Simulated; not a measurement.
Level of theory: DFT PBE, scalar-relativistic, plane waves, PAW. Cutoff 420 eV, Γ-centred meshes of about 0.25 Å⁻¹ or finer for metals and 0.3 Å⁻¹ for insulators (2π included), Gaussian smearing. Collinear spin where magnetic atoms keep a moment.

A is a structure of CoTe on record, a cell as deposited in COD. B is the lowest cell that a search over 27 trial structures found without seeing A, relaxed at this level.

A. Space group P6_3/mmc (No. 194), hexagonal, a = 3.886 Å, c = 5.360 Å. Co has 6 Te at 2.61 Å and 2 Co at 2.68 Å; around Te lie 6 Co at 2.61 Å.

B. Space group P6_3/mmc (No. 194), hexagonal, a = 3.910 Å, c = 5.299 Å. Co has 6 Te at 2.62 Å and 2 Co at 2.65 Å; Te has 6 Co at 2.62 Å.

Problem. Did the search find A's structure, and how do the energies compare once A is relaxed?

Solution. A relaxes into the same structure; its volume changes by 0.1 % to 17.55 Å³/atom. A ends with no moments, B has no moments. The two are level, and the search found it.

These runs have no spin–orbit coupling, which can matter for Te. Some structure types and database cells were kept out of the candidates from the start, so a known form may be missing.

Of two of the runs behind this (PBE cell relaxation; inputs of 4 atoms), the shorter took 94 s of wall time and the longer 2 min, on one thread of Intel Xeon Platinum 8223CL (Skylake/Cascade Lake). The hosts were shared, so the times are rough. The program was a development build.
